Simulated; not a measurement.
# Relativity in RbAu

```
CELL_PARAMETERS angstrom
4.09800 0.00000 0.00000
0.00000 4.09800 0.00000
0.00000 0.00000 4.09800
ATOMIC_POSITIONS crystal
Rb 0.50000 0.50000 0.50000
Au 0.00000 0.00000 0.00000
```

Atom numbers follow the list: Rb1, Au2.

Structure: COD 1517938, as refined from experiment and not relaxed.

One fixed cell is solved with PBE by LAPW (all electrons) under different relativistic treatments. Pressure is positive in compression.

Numerical set-up: a Γ-centred 9×9×9 k mesh, Fermi–Dirac smearing of 0.05 eV, basis error target 1 meV/atom, no spin polarisation.

Gaps under 0.4 eV may close at points that the mesh misses.

```json
{"setting": "scalar-relativistic", "P (GPa)": "1.00", "gap over the k mesh and a high-symmetry path (eV)": "0.23", "lowest level at Γ above −25 eV, from the valence-band top or, without a gap, the Fermi level (eV)": "?"}
{"setting": "non-relativistic", "P (GPa)": "3.71", "gap over the k mesh and a high-symmetry path (eV)": "?", "lowest level at Γ above −25 eV, from the valence-band top or, without a gap, the Fermi level (eV)": "-11.65"}
{"setting": "with spin–orbit coupling", "P (GPa)": "0.93", "gap over the k mesh and a high-symmetry path (eV)": "0.20", "lowest level at Γ above −25 eV, from the valence-band top or, without a gap, the Fermi level (eV)": "-11.61"}
```

(1) What belongs in the row "scalar-relativistic", column "lowest level at Γ above −25 eV, from the valence-band top or, without a gap, the Fermi level (eV)"?

(2) Fill in "gap over the k mesh and a high-symmetry path (eV)" for the row "non-relativistic".

Answers

(1) -11.04.

(2) none.

Run times: 3 timed runs behind this (inputs of 2 atoms) needed 12 s to 2 min of wall time each, on one thread of Arm Neoverse V2. Launch command: `dft run input.yaml --threads 1 --pin off --max-ram 2048MiB --backend cpu --events-out ev --progress --plain --runs-dir out`. The hosts were shared, so the times are rough. The program was a development build.
